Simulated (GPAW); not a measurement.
The system is BW2.

```xyz
6
Lattice="-2.7840 2.7840 2.3720 2.7840 -2.7840 2.3720 2.7840 2.7840 -2.3720" Properties=species:S:1:pos:R:3 pbc="T T T"
W     0.9421    1.8419    2.3720
W     1.8419   -0.9421    2.3720
W     1.8419    0.9421    0.0000
W     0.9421    3.7261    0.0000
B     0.0000    0.0000    3.5580
B     0.0000    0.0000    1.1860
```

Base run:

- Program: GPAW 26.7.0
- Functional: PBEsol
- Potentials or basis: PAW data sets generated in the run's folder for this functional
- Cutoff: 800 eV
- Basis: pw
- k mesh: 5 × 5 × 5
- Occupations: fermi-dirac, width 0.05 eV
- Spin: no spin polarisation

Its results: pressure -3.9 GPa; largest force 0.155 eV/Å.

Q: The run is repeated on the same cell with these changes: functional from PBEsol to PBE; potentials or basis from PAW data sets generated in the run's folder for this functional to GPAW PAW data sets (gpaw-data 1.2.1). What comes out?

A: Pressure 4.3 GPa; largest force 0.147 eV/Å.

Wall-clock times with 6 atoms in the input: PBE band structure, 6.6 min; PBEsol band structure, 6.7 min. They ran on one thread of Arm Neoverse V1. Each time covers all that its run computed. The hosts were shared with other jobs.
